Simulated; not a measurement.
# GeSe: equation of state with PBEsol

The system is GeSe.

```xyz
2
Lattice="0.0000 2.8085 2.8085 2.8085 0.0000 2.8085 2.8085 2.8085 0.0000" Properties=species:S:1:pos:R:3 pbc="T T T"
Se    2.8085    2.8085    2.8085
Ge    0.0000    0.0000    0.0000
```

Measurements of this composition are mostly on another form, of space group No. 62.

| Quantity | Value |
| --- | --- |
| Program | unnamed code |
| Task | equation of state |
| Functional | PBEsol |
| Potentials or basis | built-in PAW |
| Cutoff | 420 eV |
| Density cutoff | 1680 eV |
| k mesh | 8 × 8 × 8 |
| Occupations | fermi-dirac, width 0.05 eV |
| Spin | no spin polarisation |

* Equilibrium volume: 21.50 Å³/atom
* Bulk modulus: 67 GPa
* Pressure derivative of the bulk modulus: 4.5

Energy against volume, from the lowest point:
```csv
volume (Å³/atom),energy (meV/atom)
20.822,4.26
21.265,0.10
21.708,0.00
22.151,3.53
22.594,10.30
23.037,19.97
23.481,32.23
```

All runs of the series together: 7.2 s on 2 threads of Arm Neoverse V1, on a shared host.
